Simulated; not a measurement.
# TePd (P6_3/mmc): a series of runs

The runs below take TePd through relaxation of cell and atoms, with PBEsol+D3(BJ), PBEsol+D4, RPBE+D3(BJ), RPBE+D4.

All numbers are computed with an electronic-structure code; they aren't measurements. Logs are shortened: lines on timing, memory, paths and dates and some standing lists are left out, and cuts for length are marked.

## Step 1: The structure

It takes space group P6_3/mmc (No. 194, hexagonal). The conventional cell has a = 4.152 Å, b = 4.152 Å, c = 5.672 Å, α = 90.00°, β = 90.00°, γ = 120.00°. Te (site symmetry -6m2) is surrounded by 6 Pd at 2.79 Å. Around Pd (site symmetry -3m) lie 6 Te at 2.79 Å and 2 Pd at 2.84 Å.

## Step 2: Relaxation of cell and atoms, PBEsol+D3(BJ)

input.yaml

```yaml
crystal:
  lattice:
    - [4.1521, 0.0, 0.0]
    - [-2.07605, 3.5958240791, 0.0]
    - [0.0, 0.0, 5.6719]
  atoms:
    - { symbol: Te, position: [0.6666666667, 0.3333333333, 0.75] }
    - { symbol: Te, position: [0.3333333333, 0.6666666667, 0.25] }
    - { symbol: Pd, position: [0.0, 0.0, 0.5] }
    - { symbol: Pd, position: [0.0, 0.0, 0.0] }
hamiltonian:
  xc: pbesol
  pseudopotentials: { kind: paw }
  dispersion: d3bj
kpoints:
  mp_grid: { grid: [7, 7, 5] }
scf:
  occupations: { method: fermi_dirac, width: 0.05 }
output:
  forces: true
  stress: true
relax:
  f_tol: 0.01
  max_steps: 40
  cell: { stress_tol: 0.05 }
```

Potentials or basis: built-in PAW.

The run is started by

```sh
dft run input.yaml --threads 2 --pin off --max-ram 5632MiB --backend cpu --events-out ev --progress --plain --runs-dir out
```

Output:

```text
Warning: RAYON_NUM_THREADS=2 ignored (pool sized by the plan → 2); use --threads N
Engine: dft, x86_64-unknown-linux-gnu
Pseudopotentials: kind: paw
Pseudopotential: Te, paw, valence charge 16, recommended cutoff 420 eV (normal), Te.paw
Pseudopotential: Pd, paw, valence charge 18, recommended cutoff 420 eV (normal), Pd.paw
Functional definition: PBEsol
  exchange = pbesol_x
  correlation = pbesol_c
Crystal: 4 atoms, lattice volume = 84.683 Å³
Basis set: ecut = 420 eV, 1645 PW (Γ), exchange–correlation on 60×60×80 points (8 copies of the dense FFT grid, shifted against one another)
Bands: 41, of which v1, the nominal top of the filled ones, is band 34 counted from 1 (33 counted from 0)
Symmetry: 24 space group operations
Space group: P63/mmc (ITA 194), of the structure as read, at distance tolerance 4.4e-5 Å
k-points: 24 of 245
Non-local potential: Te, projectors of the file, l = 0: 2, l = 1: 2, l = 2: 2, l = 3: 2
Non-local potential: Pd, projectors of the file, l = 0: 2, l = 1: 2, l = 2: 2, l = 3: 1
PAW form: soft (Blöchl's): semilocal exchange-correlation on the pseudo side does not see the compensation charge
PAW frozen core: Te, regenerated for the run's functional, and the local potential with it (the file was generated under x = pbe(κ = 0.804, μ = 0.2195149727645171), c = pbe(β = 0.06672455060314922))
PAW frozen core: Pd, regenerated for the run's functional, and the local potential with it (the file was generated under x = pbe(κ = 0.804, μ = 0.2195149727645171), c = pbe(β = 0.06672455060314922))
PAW one-centre angular grid: Te, 590 points (default); XC on 64 Gauss nodes
PAW one-centre angular grid: Pd, 590 points (default); XC on 64 Gauss nodes
Initial density: superposition of atomic densities (neutral atoms: chi_scale 0, normalization atom), corrected by the library's trained network
Initial wavefunctions: pseudopotential atomic-orbital guess
Functional: x = pbesol(κ = 0.804, μ = 0.12345679012345678), c = pbesol(β = 0.046)
SCF iter   1: F=—  HF=-27620.017363 eV  |F-HF|=—  |Δ(HF+E_count)|=         —  Δρ=8.93e-3  dr2=7.88e-2  ethr=1.77e-3  ⟨swp⟩=6.5  Hψ=3954  notcnv=0  defer=6
preconditioner: auto → LDOS  [insulator: Δε(μ)=0.174 eV  Ē_g=8.641 eV  σ=0.050 eV  W_gap=0.70  n_scr=22 (ndim 8)  ℏωp=22.8 eV  f_vac=0.021  D(μ)=1.91/eV (n_scr^D=8)  ε∞_Penn≈8.0  β→1.0]
SCF iter   2: F=—  HF=-27620.011297 eV  |F-HF|=—  |Δ(HF+E_count)|=   6.07e-3  Δρ=7.08e-3  dr2=3.53e-2  ethr=1.16e-4  ⟨swp⟩=2.0  Hψ=2083  notcnv=0  defer=27
SCF iter   3: F=—  HF=-27620.001498 eV  |F-HF|=—  |Δ(HF+E_count)|=   9.80e-3  Δρ=7.98e-4  dr2=5.92e-4  ethr=5.19e-5  ⟨swp⟩=2.0  Hψ=1860  notcnv=0  defer=27
SCF iter   4: F=—  HF=-27620.001399 eV  |F-HF|=—  |Δ(HF+E_count)|=   9.95e-5  Δρ=6.46e-5  dr2=2.73e-6  ethr=8.71e-7  ⟨swp⟩=2.0  Hψ=1236  notcnv=0  defer=27
SCF iter   5: F=—  HF=-27620.001408 eV  |F-HF|=—  |Δ(HF+E_count)|=   8.91e-6  Δρ=1.32e-5  dr2=9.70e-8  ethr=4.01e-9  ⟨swp⟩=2.0  Hψ=1774  notcnv=0  defer=27
SCF iter   6: F=-27620.001408 eV  HF=-27620.001408 eV  |F-HF|=4.51e-9  |Δ(HF+E_count)|=   1.52e-8  Δρ=2.43e-6  dr2=6.92e-9  ethr=1.43e-10  ⟨swp⟩=2.8  Hψ=3567  notcnv=0
SCF 1 converged in 6 iterations: F = -27620.001408 eV  dr2 = 6.92e-9
relax step   1: F+E_penalty+E_count = -27620.00140754 eV  Δ(F+E_penalty+E_count) = +0.000e0 eV  max|allowed force component| = 5.349e-18 eV/Å  Δτ_max = 0.0000 Å  P = -4.815 GPa  Ω = 84.683 Å³  (6 SCF iters, dr2 threshold 1.00e-7 eV, accepted)
Crystal: 4 atoms, lattice volume = 75.487 Å³
Basis set: ecut = 420 eV, 1483 PW (Γ), exchange–correlation on 60×60×80 points (8 copies of the dense FFT grid, shifted against one another)
Initial density: handed on by an earlier stage of this run
Initial wavefunctions: those handed on with the density
iter 1 solved again at ethr=2.82e-4 eV; its pass at ethr=3.10e-3 eV (dr2=1.92e-1 eV) is discarded
SCF iter   1: F=—  HF=-27619.910754 eV  |F-HF|=—  |Δ(HF+E_count)|=         —  Δρ=1.25e-2  dr2=1.96e-1  ethr=2.82e-4  ⟨swp⟩=2.0  Hψ=4731  notcnv=0
preconditioner: auto → Resta (q_TF=auto, 2.681 Å⁻¹)  ε∞=7.6  [insulator: Δε(μ)=0.146 eV  Ē_g=9.392 eV  σ=0.050 eV  W_gap=0.62  n_scr=22 (ndim 8)  ℏωp=24.2 eV  f_vac=0.006  D(μ)=1.90/eV (n_scr^D=8)  ε∞_Penn≈7.6]
SCF iter   2: F=—  HF=-27619.879981 eV  |F-HF|=—  |Δ(HF+E_count)|=   3.08e-2  Δρ=6.07e-3  dr2=4.62e-2  ethr=2.82e-4  ⟨swp⟩=2.0  Hψ=1150  notcnv=0
SCF iter   3: F=—  HF=-27619.870198 eV  |F-HF|=—  |Δ(HF+E_count)|=   9.78e-3  Δρ=1.16e-3  dr2=1.55e-3  ethr=6.80e-5  ⟨swp⟩=2.0  Hψ=1328  notcnv=0
SCF iter   4: F=—  HF=-27619.869888 eV  |F-HF|=—  |Δ(HF+E_count)|=   3.09e-4  Δρ=1.83e-4  dr2=1.48e-5  ethr=2.28e-6  ⟨swp⟩=2.0  Hψ=1339  notcnv=0
SCF iter   5: F=—  HF=-27619.869881 eV  |F-HF|=—  |Δ(HF+E_count)|=   7.05e-6  Δρ=2.60e-5  dr2=5.03e-7  ethr=2.18e-8  ⟨swp⟩=2.0  Hψ=1363  notcnv=0
SCF iter   6: F=-27619.869882 eV  HF=-27619.869882 eV  |F-HF|=1.05e-8  |Δ(HF+E_count)|=   9.13e-8  Δρ=6.91e-6  dr2=2.76e-8  ethr=5.88e-10  ⟨swp⟩=4.1  Hψ=3100  notcnv=0
SCF 2 converged in 6 iterations: F = -27619.869882 eV  dr2 = 2.76e-8
relax step   2: F+E_penalty+E_count = -27619.86988153 eV  Δ(F+E_penalty+E_count) = +1.315e-1 eV  max|allowed force component| = 1.041e-17 eV/Å  Δτ_max = 0.0000 Å  P = +11.416 GPa  Ω = 75.487 Å³  energy of the carried Pulay correction = +2.672e-3 eV  (6 SCF iters, dr2 threshold 4.00e-7 eV, rejected (line search))
Crystal: 4 atoms, lattice volume = 81.720 Å³
Basis set: ecut = 420 eV, 1591 PW (Γ), exchange–correlation on 60×60×80 points (8 copies of the dense FFT grid, shifted against one another)
iter 1 solved again at ethr=1.70e-4 eV; its pass at ethr=3.10e-3 eV (dr2=1.15e-1 eV) is discarded
SCF iter   1: F=—  HF=-27620.081338 eV  |F-HF|=—  |Δ(HF+E_count)|=         —  Δρ=8.88e-3  dr2=1.18e-1  ethr=1.70e-4  ⟨swp⟩=2.2  Hψ=4601  notcnv=0
preconditioner: auto → LDOS  [metal: Δε(μ)=0.074 eV  Ē_g=8.983 eV  σ=0.050 eV  W_gap=0.34  n_scr=22 (ndim 8)  ℏωp=23.2 eV  f_vac=0.017  D(μ)=2.41/eV (n_scr^D=22)  β→1.0]
SCF iter   2: F=—  HF=-27620.058443 eV  |F-HF|=—  |Δ(HF+E_count)|=   2.29e-2  Δρ=3.23e-3  dr2=5.61e-3  ethr=1.70e-4  ⟨swp⟩=2.0  Hψ=1409  notcnv=0
SCF iter   3: F=—  HF=-27620.057751 eV  |F-HF|=—  |Δ(HF+E_count)|=   6.92e-4  Δρ=1.92e-3  dr2=2.67e-3  ethr=8.25e-6  ⟨swp⟩=2.0  Hψ=1913  notcnv=0
SCF iter   4: F=—  HF=-27620.057179 eV  |F-HF|=—  |Δ(HF+E_count)|=   5.72e-4  Δρ=6.83e-4  dr2=3.88e-4  ethr=3.92e-6  ⟨swp⟩=2.1  Hψ=1202  notcnv=0
SCF iter   5: F=—  HF=-27620.057100 eV  |F-HF|=—  |Δ(HF+E_count)|=   7.87e-5  Δρ=1.40e-4  dr2=1.58e-5  ethr=5.71e-7  ⟨swp⟩=2.0  Hψ=1215  notcnv=0
SCF iter   6: F=—  HF=-27620.057090 eV  |F-HF|=—  |Δ(HF+E_count)|=   9.44e-6  Δρ=1.70e-5  dr2=2.07e-7  ethr=2.32e-8  ⟨swp⟩=2.0  Hψ=1320  notcnv=0
SCF iter   7: F=—  HF=-27620.057089 eV  |F-HF|=—  |Δ(HF+E_count)|=   1.70e-6  Δρ=1.84e-6  dr2=2.39e-9  ethr=3.05e-10  ⟨swp⟩=2.0  Hψ=1707  notcnv=0
SCF iter   8: F=—  HF=-27620.057089 eV  |F-HF|=—  |Δ(HF+E_count)|=  4.40e-10  Δρ=3.03e-7  dr2=6.56e-11  ethr=3.51e-12  ⟨swp⟩=2.1  Hψ=1778  notcnv=0
SCF iter   9: F=-27620.057089 eV  HF=-27620.057089 eV  |F-HF|=3.64e-12  |Δ(HF+E_count)|=  7.28e-12  Δρ=4.07e-8  dr2=8.25e-13  ethr=1.00e-12  ⟨swp⟩=4.8  Hψ=3142  notcnv=0
SCF 3 converged in 9 iterations: F = -27620.057089 eV  dr2 = 8.25e-13
relax step   3: F+E_penalty+E_count = -27620.05708876 eV  Δ(F+E_penalty+E_count) = -5.568e-2 eV  max|allowed force component| = 1.706e-17 eV/Å  Δτ_max = 0.0000 Å  P = -0.756 GPa  Ω = 81.720 Å³  energy of the carried Pulay correction = +8.236e-4 eV  (9 SCF iters, accepted)
Crystal: 4 atoms, lattice volume = 81.186 Å³
iter 1 solved again at ethr=7.44e-7 eV; its pass at ethr=3.10e-3 eV (dr2=5.06e-4 eV) is discarded
SCF iter   1: F=—  HF=-27620.058574 eV  |F-HF|=—  |Δ(HF+E_count)|=         —  Δρ=6.98e-4  dr2=6.13e-4  ethr=7.44e-7  ⟨swp⟩=2.8  Hψ=4463  notcnv=0
preconditioner: auto → LDOS  [insulator: Δε(μ)=0.128 eV  Ē_g=8.958 eV  σ=0.050 eV  W_gap=0.56  n_scr=22 (ndim 8)  ℏωp=23.3 eV  f_vac=0.015  D(μ)=2.10/eV (n_scr^D=20)  ε∞_Penn≈7.8  β→1.0]
SCF iter   2: F=—  HF=-27620.058474 eV  |F-HF|=—  |Δ(HF+E_count)|=   1.00e-4  Δρ=3.63e-4  dr2=8.69e-5  ethr=7.44e-7  ⟨swp⟩=2.0  Hψ=1303  notcnv=0
SCF iter   3: F=—  HF=-27620.058468 eV  |F-HF|=—  |Δ(HF+E_count)|=   5.58e-6  Δρ=1.29e-4  dr2=1.23e-5  ethr=1.28e-7  ⟨swp⟩=2.0  Hψ=1795  notcnv=0
SCF iter   4: F=—  HF=-27620.058465 eV  |F-HF|=—  |Δ(HF+E_count)|=   2.90e-6  Δρ=2.44e-5  dr2=5.14e-7  ethr=1.82e-8  ⟨swp⟩=2.0  Hψ=1244  notcnv=0
SCF iter   5: F=-27620.058465 eV  HF=-27620.058465 eV  |F-HF|=3.65e-9  |Δ(HF+E_count)|=   1.00e-7  Δρ=2.85e-6  dr2=4.59e-9  ethr=5.88e-10  ⟨swp⟩=4.2  Hψ=3095  notcnv=0
SCF 4 converged in 5 iterations: F = -27620.058465 eV  dr2 = 4.59e-9
relax step   4: F+E_penalty+E_count = -27620.05846535 eV  Δ(F+E_penalty+E_count) = -1.377e-3 eV  max|allowed force component| = 2.313e-18 eV/Å  Δτ_max = 0.0000 Å  P = +0.077 GPa  Ω = 81.186 Å³  energy of the carried Pulay correction = +9.746e-4 eV  (5 SCF iters, dr2 threshold 4.00e-7 eV, accepted)
Crystal: 4 atoms, lattice volume = 81.233 Å³
iter 1 solved again at ethr=5.48e-9 eV; its pass at ethr=3.10e-3 eV (dr2=3.73e-6 eV) is discarded
SCF iter   1: F=—  HF=-27620.058456 eV  |F-HF|=—  |Δ(HF+E_count)|=         —  Δρ=6.08e-5  dr2=4.66e-6  ethr=5.48e-9  ⟨swp⟩=2.9  Hψ=4292  notcnv=0
preconditioner: auto → LDOS  [insulator: Δε(μ)=0.124 eV  Ē_g=8.959 eV  σ=0.050 eV  W_gap=0.55  n_scr=22 (ndim 8)  ℏωp=23.3 eV  f_vac=0.015  D(μ)=2.12/eV (n_scr^D=20)  ε∞_Penn≈7.8  β→1.0]
SCF iter   2: F=—  HF=-27620.058464 eV  |F-HF|=—  |Δ(HF+E_count)|=   8.68e-6  Δρ=3.01e-5  dr2=5.96e-7  ethr=5.48e-9  ⟨swp⟩=2.0  Hψ=1304  notcnv=0
SCF iter   3: F=—  HF=-27620.058464 eV  |F-HF|=—  |Δ(HF+E_count)|=   1.16e-7  Δρ=1.12e-5  dr2=9.34e-8  ethr=8.77e-10  ⟨swp⟩=2.0  Hψ=1797  notcnv=0
SCF iter   4: F=-27620.058464 eV  HF=-27620.058464 eV  |F-HF|=4.00e-9  |Δ(HF+E_count)|=   2.19e-8  Δρ=2.21e-6  dr2=4.20e-9  ethr=3.06e-11  ⟨swp⟩=4.4  Hψ=3120  notcnv=0
SCF 5 converged in 4 iterations: F = -27620.058464 eV  dr2 = 4.20e-9
relax step   5: F+E_penalty+E_count = -27620.05846427 eV  Δ(F+E_penalty+E_count) = +1.084e-6 eV  max|allowed force component| = 3.975e-18 eV/Å  Δτ_max = 0.0000 Å  P = +0.001 GPa  Ω = 81.233 Å³  energy of the carried Pulay correction = +9.611e-4 eV  (4 SCF iters, dr2 threshold 2.08e-8 eV, accepted)
Initial wavefunctions: pseudopotential atomic-orbital guess (no wavefunctions were taken with the density)
iter 1 solved again at ethr=1.63e-8 eV; its pass at ethr=3.10e-3 eV (dr2=1.11e-5 eV) is discarded
SCF iter   1: F=—  HF=-27620.057376 eV  |F-HF|=—  |Δ(HF+E_count)|=         —  Δρ=7.12e-5  dr2=7.12e-7  ethr=1.63e-8  ⟨swp⟩=4.0  Hψ=7191  notcnv=0
preconditioner: auto → LDOS  [insulator: Δε(μ)=0.125 eV  Ē_g=8.958 eV  σ=0.050 eV  W_gap=0.55  n_scr=22 (ndim 8)  ℏωp=23.3 eV  f_vac=0.015  D(μ)=2.12/eV (n_scr^D=20)  ε∞_Penn≈7.8  β→1.0]
SCF iter   2: F=—  HF=-27620.057389 eV  |F-HF|=—  |Δ(HF+E_count)|=   1.30e-5  Δρ=3.09e-5  dr2=5.61e-7  ethr=1.05e-9  ⟨swp⟩=2.0  Hψ=1800  notcnv=0
SCF iter   3: F=—  HF=-27620.057389 eV  |F-HF|=—  |Δ(HF+E_count)|=   2.08e-7  Δρ=8.53e-6  dr2=4.41e-8  ethr=8.25e-10  ⟨swp⟩=2.0  Hψ=1799  notcnv=0
SCF iter   4: F=—  HF=-27620.057389 eV  |F-HF|=—  |Δ(HF+E_count)|=   1.40e-8  Δρ=1.04e-6  dr2=6.85e-10  ethr=6.48e-11  ⟨swp⟩=2.1  Hψ=1735  notcnv=0
SCF iter   5: F=-27620.057389 eV  HF=-27620.057389 eV  |F-HF|=1.46e-11  |Δ(HF+E_count)|=  3.09e-10  Δρ=1.94e-7  dr2=1.77e-11  ethr=1.00e-12  ⟨swp⟩=3.5  Hψ=4304  notcnv=0
SCF 6 converged in 5 iterations: F = -27620.057389 eV  dr2 = 1.77e-11
relax step   6: F+E_penalty+E_count = -27620.05738907 eV  Δ(F+E_penalty+E_count) = +1.075e-3 eV  max|allowed force component| = 3.469e-18 eV/Å  Δτ_max = 0.0000 Å  P = +0.011 GPa  Ω = 81.233 Å³  stress off target by 1.14e-2 GPa  SCF on the basis re-selected at this cell (its energy is not comparable with the rows above)  (5 SCF iters)
basis re-selected at this cell: Δ(F+E_penalty+E_count) = +1.075e-3 eV, ΔP = +0.010 GPa vs the last step (what re-selecting the basis moved, of the pressure what is left beyond the Pulay correction that the steps carried, after the strain that the cell walked since its last selection, with what the two solves' SCF thresholds leave and, on support functions, any second-order correction that the steps lacked; it is no measure of the basis error at this ecutwfc). This SCF's stress stands 1.14e-2 GPa from its target on what of the cell is left free (relax.cell.stress_tol is 5.00e-2 GPa) and its largest allowed force component is 3.47e-18 eV/Å (relax.f_tol is 1.00e-2 eV/Å): within both
SCF converged after 5 iterations
Free energy (F): -27620.057389 eV
Harris-Foulkes:  -27620.057389 eV  (|F-HF|=1.46e-11)
Internal energy: -27620.039336 eV  (E = F + TS)
E sigma→0 (E₀):  -27620.048363 eV
Entropy (-TS):   -0.018053 eV (-4.513 meV/atom)
Fermi energy:    15.770798 eV
--- Per-component energies (eV) ---
  E_band       = -776.204242
  E_kinetic    = 1397.103539
  E_local      = -6357.664852  (includes V_loc(G=0)·N_el)
  E_nonlocal   = -175.427162
  E_hartree    = 3209.102013
  E_xc         = -585.490320
  E_vxc        = -635.238011  (∫ρ·V_xc dr)
  E_paw        = -16541.542856  (= ΣΔE_a)
  E_vpaw       = -1423.181547  (= ΣTr[D̂ρ^β])
  E_aug_tail   = -0.000028  (compensation charges beyond the density's cutoff)
  E_ewald      = -8565.224482
  E_disp       = -2.249866  (pairwise vdW)
  E_core_change = 1.354679  (= ΣΔE_core)
  E_smearing   = -0.018053  (= −TS)
  E_closure    = 0.000000  (closes the sum)
  Σ components = -27620.057389   (vs F -27620.057389, Δ=0.00e0)
--- Forces (eV/Å), atoms counted from 1 ---
  atom   1  Te     0.00000000    -0.00000000     0.00000000
  atom   2  Te     0.00000000     0.00000000    -0.00000000
  atom   3  Pd    -0.00000000     0.00000000     0.00000000
  atom   4  Pd    -0.00000000    -0.00000000    -0.00000000
  max |Σ_I F_I| component: 1.47e-29 eV/Å
--- Stress (GPa, compression-positive) ---
        0.011403       0.000000      -0.000000
        0.000000       0.011403      -0.000000
       -0.000000      -0.000000       0.011005
  P = ⅓ Tr σ = 0.0113 GPa (0.113 kbar)
--- Relaxed structure (5 steps of the walk, 4 accepted, 1 SCFs on fresh bases) ---
  F+E_penalty+E_count = -27620.05738907 eV   max|allowed force component| = 3.469e-18 eV/Å   (the final SCF, on the basis selected at the relaxed cell)
  cell:  # Å, volume = 81.2334 Å³
    - [4.111434742405836, -9.693032939786308e-34, 2.4280004232732832e-34]
    - [-2.055717371202918, 3.5606069329253835, -1.2140002116366416e-34]
    - [7.462632186488159e-34, 0.0, 5.549028782013842]
  atoms:
    - { symbol: Te, position: [0.6666666666666666, 0.33333333333333326, 0.7499999999999998] }
    - { symbol: Te, position: [0.33333333333333326, 0.6666666666666666, 0.24999999999999997] }
    - { symbol: Pd, position: [7.567052716255651e-36, 3.559128185197181e-35, 0.49999999999999994] }
    - { symbol: Pd, position: [-4.5074233643581515e-35, 3.558256437432758e-35, -1.2733364994890836e-35] }
```

Wall time 6.5 s (2 threads of Intel Xeon 6975P-C (Granite Rapids), shared host); peak memory 0.44 GiB.

What came out:

- Free energy: -27620.0574 eV
- Relaxed volume: 20.31 Å³/atom
- Relaxed cell: a = 4.111 Å, b = 4.111 Å, c = 5.549 Å, α = 90.00°, β = 90.00°, γ = 120.00°
- Space group after relaxing (to 0.05 Å): P6_3/mmc (No. 194)
- Energy gained by relaxing: 14.0 meV/atom
- Ionic steps: 5
- Pressure after relaxing: 0.0 GPa

The path:
| step | energy change (eV) | largest force (eV/Å) | volume (Å³) |
| --- | --- | --- | --- |
| 1 | 0.0000 | 0.0000 | 84.68 |
| 2 | -0.0557 | 0.0000 | 81.72 |
| 3 | -0.0571 | 0.0000 | 81.19 |
| 4 | -0.0571 | 0.0000 | 81.23 |
| 5 | -0.0560 | 0.0000 | 81.23 |

Final structure:
```xyz
4
Lattice="4.1114 0.0000 0.0000 -2.0557 3.5606 0.0000 0.0000 0.0000 5.5490" Properties=species:S:1:pos:R:3 pbc="T T T"
Te    2.0557    1.1869    4.1618
Te    0.0000    2.3737    1.3873
Pd    0.0000    0.0000    2.7745
Pd    0.0000    0.0000    0.0000
```

Caveat: the plane-wave basis is chosen anew once the cell has moved, so the energies of steps on either side of that aren't comparable; the PAW data sets come from PBE, with cores solved anew for the run's functional, which leaves a small shift of forces and pressure.

## Step 3: Relaxation of cell and atoms, PBEsol+D4

Changes to input.yaml since step 2:

```diff
@@ -13,3 +13,3 @@
   pseudopotentials: { kind: paw }
-  dispersion: d3bj
+  dispersion: d4
 kpoints:
@@ -21,2 +21,6 @@
   stress: true
+  write_density: true
+  write_potential: true
+  elf: true
+  volumetric_format: npy
 relax:
```

Potentials or basis: built-in PAW.

The run is started by

```sh
dft run input.yaml --threads 2 --pin off --max-ram 5632MiB --backend cpu --events-out ev --progress --plain --runs-dir out
```

Wall time 6.5 s (2 threads of Intel Xeon 6975P-C (Granite Rapids), shared host); peak memory 0.45 GiB.

The run converged. Its results:

```
Free energy                            : -27619.1130 eV
Relaxed volume                         : 20.64 Å³/atom
Relaxed cell                           : a = 4.133 Å, b = 4.133 Å, c = 5.582 Å, α = 90.00°, β = 90.00°, γ = 120.00°
Space group after relaxing (to 0.05 Å) : P6_3/mmc (No. 194)
Energy gained by relaxing              : 5.4 meV/atom
Ionic steps                            : 4
Pressure after relaxing                : 0.0 GPa
Band gap on the k mesh                 : none (metal or under the smearing width)
```

The path:
| step | energy change (eV) | largest force (eV/Å) | volume (Å³) |
| --- | --- | --- | --- |
| 1 | 0.0000 | 0.0000 | 84.68 |
| 2 | -0.0219 | 0.0000 | 82.74 |
| 3 | -0.0222 | 0.0000 | 82.56 |
| 4 | -0.0215 | 0.0000 | 82.56 |

Final structure:
```
Te Pd
1.0
     4.13276    0.00000    0.00000
    -2.06638    3.57907    0.00000
     0.00000    0.00000    5.58183
Te Pd
2 2
Direct
  0.66667 0.33333 0.75000
  0.33333 0.66667 0.25000
  0.00000 0.00000 0.50000
  0.00000 0.00000 0.00000
```

Levels at points of the mesh, in eV from the Fermi level:
| k point | band 31 | band 32 | band 33 | band 34 | band 35 | band 36 | band 37 | band 38 |
| --- | --- | --- | --- | --- | --- | --- | --- | --- |
| (0.00, 0.00, 0.00) | -1.20 | -1.20 | -0.25 | 0.51 | 1.78 | 1.78 | 2.14 | 3.41 |

Caveat: the plane-wave basis is chosen anew once the cell has moved, so the energies of steps on either side of that aren't comparable; pairwise dispersion overbinds metals, which lowers pressure and volume; the PAW data sets come from PBE, with cores solved anew for the run's functional, which leaves a small shift of forces and pressure.

## Step 4: Relaxation of cell and atoms, RPBE+D3(BJ)

Changes to input.yaml since step 3:

```diff
@@ -11,5 +11,5 @@
 hamiltonian:
-  xc: pbesol
+  xc: rpbe
   pseudopotentials: { kind: paw }
-  dispersion: d4
+  dispersion: d3bj
 kpoints:
@@ -21,6 +21,2 @@
   stress: true
-  write_density: true
-  write_potential: true
-  elf: true
-  volumetric_format: npy
 relax:
```

The run is started by

```sh
dft run input.yaml --threads 2 --pin off --max-ram 5632MiB --backend cpu --events-out ev --progress --plain --runs-dir out
```

Run time: 5.3 s. Hardware: 2 threads of Intel Xeon 6975P-C (Granite Rapids), shared host; peak memory 0.44 GiB.

It converged, with:

```
Free energy                            : -27951.8274 eV
Relaxed volume                         : 18.23 Å³/atom
Relaxed cell                           : a = 3.972 Å, b = 3.972 Å, c = 5.337 Å, α = 90.00°, β = 90.00°, γ = 120.00°
Space group after relaxing (to 0.05 Å) : P6_3/mmc (No. 194)
Energy gained by relaxing              : 200.7 meV/atom
Ionic steps                            : 5
Pressure after relaxing                : 0.0 GPa
```

The path:
```csv
step,energy change (eV),largest force (eV/Å),volume (Å³)
1,0.0000,0.0000,84.68
2,-0.8027,0.0000,73.49
3,-0.8083,0.0000,72.71
4,-0.8086,0.0000,72.92
5,-0.8027,0.0000,72.92
```

Final structure:
```
Te Pd
1.0
     3.97230    0.00000    0.00000
    -1.98615    3.44011    0.00000
     0.00000    0.00000    5.33651
Te Pd
2 2
Direct
  0.66667 0.33333 0.75000
  0.33333 0.66667 0.25000
  0.00000 0.00000 0.50000
  0.00000 0.00000 0.00000
```

Caveat: the plane-wave basis is chosen anew once the cell has moved, so the energies of steps on either side of that aren't comparable; the volume moved by -14 % from the deposited cell, more than functionals usually miss; the PAW data sets come from PBE, with cores solved anew for the run's functional, which leaves a small shift of forces and pressure. Spin-orbit coupling is left out, which matters for the levels of Te.

(Part 1 of 2 ends here.)
